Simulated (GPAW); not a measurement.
Runs of GPAW 26.7.0 on TiRh. Symmetry: Pm-3m, No. 221, cubic system. Conventional cell: a = 3.115 Å, b = 3.115 Å, c = 3.115 Å, α = 90.00°, β = 90.00°, γ = 90.00°. Rh (site symmetry m-3m) is surrounded by 8 Ti at 2.70 Å. Ti (site symmetry m-3m) has 8 Rh at 2.70 Å as nearest neighbours. The cell comes from a database or a generator and needn't be the stable form of this composition.

| level | gap on the mesh (eV) | pressure (GPa) | relaxed volume (Å³/atom) |
| --- | --- | --- | --- |
| PBEsol+D3(BJ)+ATM | none | 0.0 | 14.20 |
| PBEsol | none | 0.0 | (b) |
| PBEsol+D3(BJ) | none | 0.0 | (a) |
| PBEsol+D4 | none | 0.0 | 14.35 |
| PBEsol+D3 | none | 0.0 | 14.14 |

Alike in all rows: task relaxation of cell and atoms; potentials or basis PAW data sets generated in the run's folder for this functional, pw; no spin polarisation; cell relaxed; k mesh 9 × 9 × 9; cutoff (eV) 600; smearing fermi-dirac 0.05 eV.

Task: Estimate the missing entries.

Result: (a) 14.07; (b) 14.56.

Caveats: the real-space grid changes only in steps as the cell moves; pairwise dispersion overbinds metals, which lowers pressure and volume (some runs).

A k mesh can miss the band edges, and the runs leave out spin-orbit coupling on Rh.

A gap of «none» marks a metal or a gap under the smearing width.

Run times: 5 timed runs behind this (inputs of 2 atoms) needed 57 to 63 s of wall time each (median 59 s), on one thread of Intel Xeon Platinum 8375C (Ice Lake). Of these: PBEsol+D4 cell relaxation, 57 s; PBEsol+D3 cell relaxation, 63 s. The times give a sense of scale, and aren't a controlled comparison. The hosts were shared with other jobs, which can slow a run.
